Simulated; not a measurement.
**YbSb: input and output of an SCF run**

The cell (4 atoms) is YbSb as an experimental structure (space group Fm-3m, primitive cell doubled). Source: COD entry 9008773; the sample's temperature and pressure aren't taken into account, and it need not be the stable phase.

Theory: DFT, PBE, PAW, plane waves, scalar-relativistic (development build ahead of 0.2.0).

Input:

```yaml
crystal:
  lattice:
    - [5.922, 2.961, 2.961]
    - [2.961, 5.922, 2.961]
    - [2.961, 2.961, 5.922]
  atoms:
    - { symbol: Yb, position: [0.0, 0.0, 0.0], spin: 1.5 }
    - { symbol: Yb, position: [0.5, 0.5, 0.5], spin: 1.5 }
    - { symbol: Sb, position: [0.25, 0.25, 0.25] }
    - { symbol: Sb, position: [0.75, 0.75, 0.75] }
magnetization:
  spin_polarized: true
hamiltonian:
  xc: pbe
  pseudopotentials: { kind: paw }
basis:
  ecutwfc: 420
kpoints:
  mp_grid: { grid: [7, 7, 7] }
scf:
  occupations: { method: gaussian, width: 0.05 }
  lower_state_search: "off"
output:
  forces: true
  stress: true
```

Program output, abridged:

```
basis.fft_grid_basis auto: the FFT boxes are laid along the combinations [[1, 0, -1], [0, 1, -1], [0, 0, 1]] of the cell's own vectors, 4.187, 4.187 and 7.253 Å long. The dense box has 30×30×50 points. Along the cell's own vectors, as sized, it would have 50×50×50, 2.78 times as many. [...]
Pseudopotentials: kind: paw
Pseudopotential: Yb, paw, valence charge 24, recommended cutoff 420 eV (normal), Yb.paw
Pseudopotential: Sb, paw, valence charge 15, recommended cutoff 420 eV (normal), Sb.paw
Functional definition: PBE
Crystal: 4 atoms, lattice volume = 103.843 Å³
Basis set: ecut = 420 eV, 1973 PW (Γ), FFT grids on a1−a3, a2−a3, a3, exchange–correlation on 60×60×100 points (8 copies of the dense FFT grid, shifted against one another)
Bands: 49, of which v1, the nominal top of the filled ones, is band 39 counted from 1 (38 counted from 0)
Symmetry: 24 space group operations
Space group: Fm-3m (ITA 225), of the structure as read, at distance tolerance 4.7e-5 Å
Magnetic group: BNS 225.116 (UNI 1618), of the structure as read, at distance tolerance 4.7e-5 Å
k-points: 44 of 343
Non-local potential: Yb, projectors of the file, l = 0: 3, l = 1: 2, l = 2: 2, l = 3: 3
Non-local potential: Sb, projectors of the file, l = 0: 2, l = 1: 2, l = 2: 2, l = 3: 2
Initial density: superposition of atomic densities (chi_scale 0.1, normalization cell)
Starting moments: Σ|m| = 3 μB on 2 of 4 sites
Initial wavefunctions: pseudopotential atomic-orbital guess
Functional: x = pbe(κ = 0.804, μ = 0.2195149727645171), c = pbe(β = 0.06672455060314922)
SCF iter   1: F=—  HF=-40562.778757 eV  |F-HF|=—  |Δ(HF+E_count)|=         —  Δρ=5.90e-2 (↑5.90e-2 ↓5.71e-2)  dr2=1.27e1  dr2_m=1.06e-1  M=2.087 μB ∫|m|=2.100 μB  β_m=0.30  ethr=3.10e-3  ⟨swp⟩=7.1  Hψ=16432  notcnv=0
preconditioner: auto → Kerker (q_TF=auto, 2.601 Å⁻¹)  [metal: Δε(μ)=0.002 eV  Ē_g=16.167 eV  σ=0.050 eV  W_gap=0.03  n_scr=28 (ndim 8)  ℏωp=31.3 eV  f_vac=0.000  D(μ)=34.22/eV (n_scr^D=820)]
spin=Collinear: Kerker preconditioning applied to the charge; magnetization (m = ρ↑ − ρ↓) channel mixes plain (no charge-response kernel on spin).
SCF iter   2: F=—  HF=-40564.587201 eV  |F-HF|=—  |Δ(HF+E_count)|=    1.81e0  Δρ=1.17e-1 (↑2.60e-2 ↓1.17e-1)  dr2=7.88e0  dr2_m=4.58e0  M=0.165 μB ∫|m|=0.172 μB  β_m=0.30  ethr=3.10e-3  ⟨swp⟩=3.9  Hψ=12048  notcnv=0  defer=293
SCF iter   3: F=—  HF=-40561.844577 eV  |F-HF|=—  |Δ(HF+E_count)|=    2.74e0  Δρ=2.94e-2 (↑2.94e-2 ↓1.05e-2)  dr2=9.01e-1  dr2_m=2.82e-1  M=1.085 μB ∫|m|=1.085 μB  β_m=0.30  ethr=3.10e-3  ⟨swp⟩=4.6  Hψ=9935  notcnv=0  defer=361
SCF iter   4: F=—  HF=-40561.857524 eV  |F-HF|=—  |Δ(HF+E_count)|=   1.29e-2  Δρ=3.06e-2 (↑2.07e-2 ↓3.06e-2)  dr2=1.00e-1  dr2_m=6.16e-1  M=0.667 μB ∫|m|=0.667 μB  β_m=0.30  ethr=1.16e-3  ⟨swp⟩=3.1  Hψ=7871  notcnv=0  defer=318
SCF iter   5: F=—  HF=-40561.994402 eV  |F-HF|=—  |Δ(HF+E_count)|=   1.37e-1  Δρ=5.06e-2 (↑9.98e-3 ↓5.06e-2)  dr2=1.67e0  dr2_m=8.36e-1  M=0.331 μB ∫|m|=0.332 μB  β_m=0.30  ethr=1.29e-4  ⟨swp⟩=2.8  Hψ=8974  notcnv=0  defer=318
SCF iter   6: F=—  HF=-40561.904882 eV  |F-HF|=—  |Δ(HF+E_count)|=   8.95e-2  Δρ=2.66e-2 (↑9.61e-3 ↓2.66e-2)  dr2=3.02e-1  dr2_m=3.08e-1  M=0.381 μB ∫|m|=0.381 μB  β_m=0.30  ethr=1.29e-4  ⟨swp⟩=3.0  Hψ=7214  notcnv=0  defer=321
SCF iter   7: F=—  HF=-40561.928300 eV  |F-HF|=—  |Δ(HF+E_count)|=   2.34e-2  Δρ=2.48e-2 (↑5.00e-3 ↓2.48e-2)  dr2=4.16e-1  dr2_m=2.04e-1  M=0.326 μB ∫|m|=0.326 μB  β_m=0.30  ethr=1.29e-4  ⟨swp⟩=1.6  Hψ=4843  notcnv=0  defer=316
SCF iter   8: F=—  HF=-40561.923661 eV  |F-HF|=—  |Δ(HF+E_count)|=   4.64e-3  Δρ=1.33e-2 (↑1.33e-2 ↓5.59e-3)  dr2=3.25e-1  dr2_m=1.65e-2  M=0.481 μB ∫|m|=0.481 μB  β_m=0.30  ethr=1.29e-4  ⟨swp⟩=3.1  Hψ=8535  notcnv=0  defer=316
SCF iter   9: F=—  HF=-40561.907132 eV  |F-HF|=—  |Δ(HF+E_count)|=   1.65e-2  Δρ=1.05e-2 (↑1.05e-2 ↓1.72e-3)  dr2=8.39e-2  dr2_m=3.24e-2  M=0.390 μB ∫|m|=0.390 μB  β_m=0.30  ethr=1.29e-4  ⟨swp⟩=2.0  Hψ=5484  notcnv=0  defer=312
SCF iter  10: F=—  HF=-40561.908613 eV  |F-HF|=—  |Δ(HF+E_count)|=   1.48e-3  Δρ=9.37e-3 (↑9.37e-3 ↓1.28e-3)  dr2=7.16e-2  dr2_m=2.43e-2  M=0.360 μB ∫|m|=0.360 μB  β_m=0.30  ethr=1.08e-4  ⟨swp⟩=1.4  Hψ=4232  notcnv=0  defer=312
Mixer restart at iter 10: flushing history
[... 1 iterations left out ...]
SCF iter  12: F=—  HF=-40561.914178 eV  |F-HF|=—  |Δ(HF+E_count)|=   1.48e-2  Δρ=9.24e-3 (↑9.24e-3 ↓1.85e-3)  dr2=1.10e-1  dr2_m=1.44e-2  M=0.341 μB ∫|m|=0.341 μB  β_m=0.03  ethr=9.18e-5  ⟨swp⟩=3.0  Hψ=7529  notcnv=0  defer=318
SCF iter  13: F=—  HF=-40561.906372 eV  |F-HF|=—  |Δ(HF+E_count)|=   7.81e-3  Δρ=5.42e-3 (↑5.42e-3 ↓3.95e-3)  dr2=2.30e-3  dr2_m=2.09e-2  M=0.276 μB ∫|m|=0.276 μB  β_m=0.06  ethr=9.18e-5  ⟨swp⟩=2.3  Hψ=5503  notcnv=0  defer=318
SCF iter  14: F=—  HF=-40561.907681 eV  |F-HF|=—  |Δ(HF+E_count)|=   1.31e-3  Δρ=4.09e-3 (↑3.17e-3 ↓4.09e-3)  dr2=5.53e-4  dr2_m=1.25e-2  M=0.222 μB ∫|m|=0.223 μB  β_m=0.09  ethr=2.95e-6  ⟨swp⟩=2.0  Hψ=6129  notcnv=0  defer=318
SCF iter  15: F=—  HF=-40561.912217 eV  |F-HF|=—  |Δ(HF+E_count)|=   4.54e-3  Δρ=1.46e-3 (↑1.46e-3 ↓4.66e-4)  dr2=1.17e-3  dr2_m=8.16e-4  M=0.086 μB ∫|m|=0.086 μB  β_m=0.07  ethr=7.09e-7  ⟨swp⟩=3.0  Hψ=8926  notcnv=0  defer=318
SCF iter  16: F=—  HF=-40561.913473 eV  |F-HF|=—  |Δ(HF+E_count)|=   1.26e-3  Δρ=1.76e-3 (↑1.76e-3 ↓8.95e-4)  dr2=5.81e-3  dr2_m=1.01e-3  M=-0.040 μB ∫|m|=0.053 μB  β_m=0.20  ethr=7.09e-7  ⟨swp⟩=3.0  Hψ=8644  notcnv=0  defer=318
SCF iter  17: F=—  HF=-40561.912176 eV  |F-HF|=—  |Δ(HF+E_count)|=   1.30e-3  Δρ=1.20e-3 (↑1.18e-3 ↓1.20e-3)  dr2=6.96e-3  dr2_m=2.22e-4  M=0.008 μB ∫|m|=0.015 μB  β_m=0.33  ethr=7.09e-7  ⟨swp⟩=2.3  Hψ=7938  notcnv=0  defer=321
SCF iter  18: F=—  HF=-40561.911162 eV  |F-HF|=—  |Δ(HF+E_count)|=   1.01e-3  Δρ=6.77e-4 (↑6.77e-4 ↓4.37e-4)  dr2=6.73e-5  dr2_m=2.79e-4  M=0.044 μB ∫|m|=0.044 μB  β_m=0.67  ethr=7.09e-7  ⟨swp⟩=2.5  Hψ=7936  notcnv=0  defer=321
SCF iter  19: F=—  HF=-40561.911247 eV  |F-HF|=—  |Δ(HF+E_count)|=   8.53e-5  Δρ=2.59e-4 (↑2.59e-4 ↓8.00e-5)  dr2=5.83e-5  dr2_m=1.18e-5  M=0.011 μB ∫|m|=0.011 μB  β_m=0.83  ethr=8.62e-8  ⟨swp⟩=2.2  Hψ=7438  notcnv=0  defer=321
SCF iter  20: F=—  HF=-40561.911270 eV  |F-HF|=—  |Δ(HF+E_count)|=   2.33e-5  Δρ=3.68e-5 (↑3.68e-5 ↓1.94e-5)  dr2=1.93e-6  dr2_m=5.32e-7  M=-0.000 μB ∫|m|=0.001 μB  β_m=0.87  ethr=7.47e-8  ⟨swp⟩=2.0  Hψ=5973  notcnv=0  defer=321
SCF iter  21: F=—  HF=-40561.911271 eV  |F-HF|=—  |Δ(HF+E_count)|=   2.02e-7  Δρ=2.59e-5 (↑2.59e-5 ↓1.49e-5)  dr2=1.72e-6  dr2_m=4.12e-8  M=-0.000 μB ∫|m|=0.000 μB  β_m=0.85  ethr=2.48e-9  ⟨swp⟩=2.2  Hψ=7303  notcnv=0  defer=321
iter 22 did not close the SCF: its close was put off for a magnetic moment that had not settled (scf_convergence_deferred on its scf_iter line)
SCF iter  22: F=-40561.911270 eV  HF=-40561.911270 eV  |F-HF|=3.00e-8  |Δ(HF+E_count)|=   2.24e-7  Δρ=4.22e-6 (↑4.22e-6 ↓3.37e-6)  dr2=5.28e-8  dr2_m=2.51e-9  M=0.000 μB ∫|m|=0.000 μB  β_m=0.86  ethr=1.28e-10  ⟨swp⟩=4.7  Hψ=20199  notcnv=0
iter 23 did not close the SCF: its close was put off for a magnetic moment that had not settled (scf_convergence_deferred on its scf_iter line)
SCF iter  23: F=-40561.911270 eV  HF=-40561.911270 eV  |F-HF|=3.83e-9  |Δ(HF+E_count)|=   7.80e-9  Δρ=1.47e-6 (↑1.47e-6 ↓1.23e-6)  dr2=9.53e-9  dr2_m=1.67e-10  M=-0.000 μB ∫|m|=0.000 μB  β_m=0.89  ethr=6.77e-11  ⟨swp⟩=3.5  Hψ=16590  notcnv=0
SCF iter  24: F=-40561.911270 eV  HF=-40561.911270 eV  |F-HF|=1.75e-10  |Δ(HF+E_count)|=  6.98e-10  Δρ=5.37e-7 (↑5.37e-7 ↓3.97e-7)  dr2=6.70e-10  dr2_m=7.54e-11  M=-0.000 μB ∫|m|=0.000 μB  ethr=1.22e-11  ⟨swp⟩=2.6  Hψ=14104  notcnv=0
WARN: the starting moments were not kept: the SCF closed with an absolute magnetisation of 3.6e-5 μB, where they sum to 3 μB in size (2 sites). That is at most 0.1 of that sum. Measured as dr2_m measures the in/out step, that magnetisation stands 4.7e-10 eV from none, at or under the dr2_threshold of 1.0e-7 eV: it is no larger than a step whose dr2_m would equal this threshold. The system may hold no moment; this SCF shows only that its start led to no more than that. [...]
SCF 1 converged in 24 iterations: F = -40561.911270 eV  dr2 = 6.70e-10
  greatest PAW one-centre occupation: 0.997 electrons in one spin orbital (limit 2), on the Yb atom at site 1 (counted from 0), in its partial waves of l = 0
SCF converged after 24 iterations
Magnetization: -0.0000 μB (39.0000 up, 39.0000 down)
Absolute magnetization: 0.0000 μB (∫|ρ↑−ρ↓|, with the PAW one-centre terms)
Spin contamination: 0.0000 ħ² per cell (⟨S²⟩ above its minimum at these occupations)
Per-site moments (μB) at R_I (Å): [(-9.9205e-6, 1.2214), (-9.9205e-6, 1.2214), (-4.2444e-6, 1.2214), (-4.2444e-6, 1.2214)]
Free energy (F): -40561.911270 eV
Harris-Foulkes:  -40561.911270 eV  (|F-HF|=1.75e-10)
Internal energy: -40561.903618 eV  (E = F + TS)
E sigma→0 (E₀):  -40561.907444 eV
Entropy (-TS):   -0.007652 eV (-1.913 meV/atom)
Fermi energy:    12.688030 eV
--- Per-component energies (eV) ---
  E_band       = -112.783798
  E_kinetic    = 1149.001286
  E_local      = -14707.699307  (includes V_loc(G=0)·N_el)
  E_nonlocal   = 1793.216899
  E_hartree    = 6499.279019
  E_xc         = -615.264976
  E_vxc        = -615.037027  (∫ρ·V_xc dr)
  E_paw        = -23842.813521  (= ΣΔE_a)
  E_vpaw       = -730.822436  (= ΣTr[D̂ρ^β])
  E_aug_tail   = 0.000003  (compensation charges beyond the density's cutoff)
  E_ewald      = -10837.623020
  E_smearing   = -0.007652  (= −TS)
  E_closure    = 0.000000  (closes the sum)
  Σ components = -40561.911270   (vs F -40561.911270, Δ=0.00e0)
--- Forces (eV/Å), atoms counted from 1 ---
  atom   1  Yb     0.00000000     0.00000000     0.00000000
  atom   2  Yb     0.00000000     0.00000000     0.00000000
  atom   3  Sb     0.00000000     0.00000000     0.00000000
  atom   4  Sb     0.00000000     0.00000000     0.00000000
  max |Σ_I F_I| component: 9.26e-29 eV/Å
--- Stress (GPa, compression-positive) ---
        9.293984       0.040682       0.040682
        0.040682       9.293984       0.040682
        0.040682       0.040682       9.293984
  P = ⅓ Tr σ = 9.2940 GPa (92.940 kbar)
```

Spin–orbit coupling is left out, so orbital moments of the f shell are missing. A semilocal functional without U tends to delocalise d and f electrons. The program warns that the starting moments weren't kept.

The run took 15 s on 2 threads of AMD EPYC 9R14 (shared host), peak memory 0.67 GiB.
